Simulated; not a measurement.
**Stress against strain in CdTe**

```xyz
6
Lattice="4.6247 0.0000 0.0000 -2.3123 4.0051 0.0000 0.0000 0.0000 10.5000" Properties=species:S:1:pos:R:3 pbc="T T T"
Cd   -1.1414    1.9770    7.0000
Cd    1.1709    2.0281    0.0000
Cd    2.2829    0.0000    3.5000
Te   -1.1495    1.9910    1.7500
Te    1.1628    2.0141    5.2500
Te    2.2990    0.0000    8.7500
```

Atom numbers follow the list: Cd1, Cd2, Cd3, Te4, Te5, Te6.

Structure from Materials Project entry mp-1492 (possibly hypothetical), not relaxed further.

No spin–orbit coupling, which matters for the heavy atoms here.

These are results of DFT, PBE, all-electron LAPW, scalar-relativistic, not measurements.

Sampling and basis: a Γ-centred 9×9×4 k mesh, Fermi–Dirac smearing of 0.03 eV, basis error target 0.5 meV/atom, no spin polarisation.

The strain is applied along the Cartesian axes of the cell as listed (the other components stay zero). Fractional coordinates are held (clamped ions).

σ is the change of stress from the unstrained cell, whose pressure is -0.18 GPa (positive in compression); in σ tension is positive, so slopes are stress–strain coefficients at that pressure. In a metal the k mesh adds noise.

Only quantities that a quadratic follows smoothly over the whole series are listed; rougher ones are left out.

| εxx = εyy | σzz (GPa) | σxx (GPa) |
| --- | --- | --- |
| -0.0300 | -2.22 | -2.78 |
| -0.0200 | -1.39 | -1.76 |
| -0.0100 | -0.66 | -0.83 |
| 0.0000 | 0.00 | 0.00 |
| 0.0200 | 1.10 | 1.45 |
| 0.0300 | 1.55 | 2.08 |

Question: Fit the series and read off the stiffness at zero strain.

Answer: Least-squares fits y = p0 + p1 x + p2 x² to the rows give σzz (GPa): p1 = 62.7, p2 = -370; σxx (GPa): p1 = 80.7, p2 = -400. So C13 + C23 = 63 GPa and C11 + C12 = 81 GPa, for these axes.

Question: One run, at εxx = εyy = 0.0100, is withheld. Predict its row.

Answer: The fits give 0.59, 0.77; the run gave 0.58, 0.76.

Timing: 7 timed runs behind this (inputs of 6 atoms) needed 2.1 to 3.6 min of wall time each (median 2.6 min), on 2 threads of Arm Neoverse V1 or Intel Xeon Platinum 8488C (Sapphire Rapids). Launch command: `dft run input.yaml --threads 2 --pin off --max-ram 6144MiB --backend cpu --events-out ev --progress --plain --runs-dir out`. The hosts were shared, so the times are rough. The program was a development build.
